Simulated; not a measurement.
# TiAu (P4/nmm): equation of state

Aim: energy against volume of TiAu in PBEsol, for its equilibrium volume and stiffness.

Program: an electronic-structure code. These are calculated values, not measurements. Logs are shortened: lines on timing, memory, paths and dates and some standing lists are left out, and cuts for length are marked.

**1. The crystal as given**

The structure is tetragonal, space group P4/nmm (No. 129). Conventional cell: a = 3.322 Å, b = 3.322 Å, c = 6.103 Å, α = 90.00°, β = 90.00°, γ = 90.00°. Au (site symmetry 4mm) is surrounded by 6 Ti at 2.72 to 3.08 Å and 4 Au at 2.90 Å. Ti (site symmetry 4mm) is surrounded by 6 Au at 2.72 to 3.08 Å and 4 Ti at 2.87 Å.

Measurements of this composition are mostly on another form, of space group No. 51.

**2. Equation of state, PBEsol**

Potentials or basis: all-electron LAPW, scalar-relativistic.

This step only gathers the single runs of the series.

Results:

```yaml
Equilibrium_volume: 16.44 Å³/atom
Bulk_modulus_at_fixed_shape_and_positions: 164 GPa
Pressure_derivative_of_the_bulk_modulus: 4.9
```

Energy against volume, from the lowest point:
```csv
volume (Å³/atom),energy (meV/atom)
15.830,12.25
16.167,2.23
16.503,0.00
16.840,4.68
17.177,15.50
17.514,31.75
17.851,52.82
```

Caveat: the cell was scaled at fixed shape and fractional positions, which overstates the stiffness of a crystal with free parameters, most of all of layers and chains. The run has no spin-orbit coupling, so splittings on Au are missing.

Timing: the PBEsol equation of state behind this (4 atoms in its input) needed 2.9 min of wall time on 2 threads of AMD EPYC 7R43 (Zen 3). The host was shared, so the time is rough. The program was a development build.
